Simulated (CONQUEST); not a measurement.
Crystal: SrO.

```
Sr O
1.0
     3.62930    0.00000    0.00000
     0.00000    3.62930    0.00000
     0.00000    0.00000    5.13260
Sr O
2 2
Direct
  0.00000 0.00000 0.50000
  0.50000 0.50000 0.00000
  0.00000 0.00000 0.00000
  0.50000 0.50000 0.50000
```

Program: CONQUEST 1.3. Alike in all runs: task single point; no spin polarisation; cell as given.

Task: Order these runs on this cell by their pressure, lowest first.
A. level PBE+D2; potentials or basis PseudoDojo NC PBEsol, DZP, grid cutoff 100 Ha; k mesh 5 × 5 × 4; smearing fermi-dirac 0.027 eV
B. level PBEint; potentials or basis PseudoDojo NC PBEsol, DZP, grid cutoff 150 Ha; k mesh 5 × 5 × 4; smearing fermi-dirac 0.027 eV
C. level PBE; potentials or basis PseudoDojo NC PBE, DZP, grid cutoff 150 Ha; k mesh 7 × 7 × 5; smearing fermi-dirac 0.05 eV

Result: A (-0.4 GPa), B (1.8 GPa), C (4.4 GPa).

Caveats: the basis of atomic orbitals isn't converged, which shifts pressures, moduli and gaps; the run breaks the cell's symmetry a little; the potentials were made for another functional, which shifts forces and pressure (some runs); the box holds several primitive cells, so bands are folded and the points are those of the box's own zone (some runs).

Wall-clock times: PBE+D2 single point, 59 s; PBEint single point, 77 s; PBE single point, 2 min. They ran on one thread of Intel Xeon Platinum 8488C (Sapphire Rapids). Launch command: `Conquest`. Each time covers all that its run computed. The hosts were shared with other jobs.
